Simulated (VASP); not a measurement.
Crystal: K2PdCl4.

```
Pd Cl K
1.0
     6.98575    0.00000    0.00000
     0.00000    6.98575    0.00000
     0.00000    0.00000    4.06263
Pd Cl K
1 4 2
Direct
  0.00000 0.00000 0.00000
  0.23000 0.23000 0.00000
  0.77000 0.23000 0.00000
  0.77000 0.77000 0.00000
  0.23000 0.77000 0.00000
  0.50000 0.00000 0.50000
  0.00000 0.50000 0.50000
```

Base run:

* Program: VASP 6.6.1
* Functional: r2SCAN
* Potentials or basis: VASP PAW PBE potentials, release 64 (Pd, Cl, K_sv)
* Cutoff: 520 eV
* k mesh: 3 × 3 × 5
* Occupations: tetrahedron
* Spin: no spin polarisation

Its results: band gap on the k mesh 2.16 eV, indirect (least direct gap 2.18 eV); pressure 1.7 GPa; largest force 0.562 eV/Å.

Question: The run is repeated on the same cell with these changes: functional from r2SCAN to PBEsol; further incar settings from ALGO = Normal; EDIFF = 1e-06; NBANDS = 37 to ALGO = Normal; EDIFF = 1e-07; NBANDS = 37. What comes out?

Answer: Band gap on the k mesh 1.84 eV, indirect (least direct gap 1.85 eV); pressure 0.7 GPa; largest force 0.257 eV/Å.

Caveats: the PAW data sets were made with another functional, which shifts forces and pressure a little; an odd mesh through Γ misses points on the zone boundary, where band edges often lie.

Wall time of the runs with 7 atoms in the input: PBEsol single point, 89 s; r2SCAN single point, 4.9 min. They ran on one MPI rank of Intel Xeon Platinum 8488C (Sapphire Rapids). Launch command: `mpirun -np 1 vasp_std > vasp.out`. This isn't a like-for-like benchmark. The hosts were shared, so the times are rough.
